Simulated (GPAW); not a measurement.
The system is MoP.

```xyz
2
Lattice="3.2230 0.0000 0.0000 -1.6115 2.7912 0.0000 0.0000 0.0000 3.1910" Properties=species:S:1:pos:R:3 pbc="T T T"
Mo    0.0000    0.0000    0.0000
P     0.0000    1.8608    1.5955
```

| Property | Result |
| --- | --- |
| Program | GPAW 26.7.0 |
| Task | relaxation of cell and atoms |
| Functional | RPBE |
| Dispersion | D4 |
| Potentials or basis | the program's PAW data sets (release 1.2.1) made for this functional |
| Cutoff | 600 eV |
| Basis | pw |
| k mesh | 10 × 10 × 8 |
| Occupations | fermi-dirac, width 0.05 eV |
| Spin | no spin polarisation |

At the start: pressure -6.3 GPa; volume 14.35 Å³/atom.

Task: Where does the relaxation end?

Result: Over 19 steps the energy falls by 8.1 meV/atom and the volume is 13.96 Å³/atom (-2.7 %); space group P-6m2 (No. 187, to 0.05 Å).

The path:
```
step  energy change (eV)  largest force (eV/Å)  pressure (GPa)  volume (Å³)
   1              0.0000                0.0000           -6.27        28.71
   2             -0.0080                0.0000           -4.42        28.47
   3             -0.0151                0.0000           -1.12        28.06
   4             -0.0134                0.0000            2.65        27.63
   5             -0.0138                0.0000            2.42        27.65
   6             -0.0146                0.0000            1.98        27.70
   7             -0.0153                0.0000            1.38        27.76
   8             -0.0159                0.0000            0.67        27.84
   9             -0.0162                0.0000           -0.09        27.92
  10             -0.0160                0.0000           -0.73        27.99
  11             -0.0161                0.0000           -0.72        27.99
  12             -0.0161                0.0000           -0.69        27.98
  13             -0.0161                0.0000           -0.65        27.98
  14             -0.0161                0.0000           -0.59        27.97
  15             -0.0161                0.0000           -0.52        27.96
  16             -0.0162                0.0000           -0.45        27.95
  17             -0.0162                0.0000           -0.36        27.94
  18             -0.0162                0.0000           -0.26        27.93
  19             -0.0162                0.0000           -0.14        27.92
```

Final structure:
```
CELL_PARAMETERS angstrom
3.18568 0.00000 0.00000
-1.59284 2.75888 0.00000
0.00000 0.00000 3.17658
ATOMIC_POSITIONS crystal
Mo 0.00000 0.00000 0.00000
P 0.33333 0.66667 0.50000
```

Caveat: the real-space grid changes only in steps as the cell moves; pairwise dispersion overbinds metals, which lowers pressure and volume.

The RPBE+D4 cell relaxation behind this (2 atoms in its input) took 12 min on one thread of Arm Neoverse V1. The host was shared with other jobs, which can slow a run.
